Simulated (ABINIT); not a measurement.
Li2S:

```xyz
3
Lattice="0.0000 2.8445 2.8445 2.8445 0.0000 2.8445 2.8445 2.8445 0.0000" Properties=species:S:1:pos:R:3 pbc="T T T"
S     0.0000    0.0000    0.0000
Li    4.2668    4.2668    4.2668
Li    1.4223    1.4223    1.4223
```

Base run:

| Property | Result |
| --- | --- |
| Program | ABINIT 10.8.3 (patched build) |
| Functional | HSE06 |
| Potentials or basis | SG15 NC PBE v1.2 |
| Cutoff | 707 eV |
| k mesh | 6 × 6 × 6 |
| Occupations | fixed |
| Spin | no spin polarisation |

Its results: band gap on the k mesh 4.33 eV, indirect (least direct gap 5.35 eV).

Question: The run is repeated on the same cell with these changes: functional from HSE06 to PBE. What comes out?

Answer: Band gap on the k mesh 3.40 eV, indirect (least direct gap 4.29 eV).

HSE06 gives the wider gap, since exact exchange removes part of the self-interaction.

Caveats: Libxc's HSE differs a little from that of other programs (some runs).

A k mesh can miss the band edges.

Wall time of the runs with 3 atoms in the input: PBE single point, 1.4 s; HSE06 single point, 11 min. They ran on 8 MPI ranks of Intel Xeon Platinum 8488C (Sapphire Rapids). Each time covers all that its run computed. The hosts were shared with other jobs.
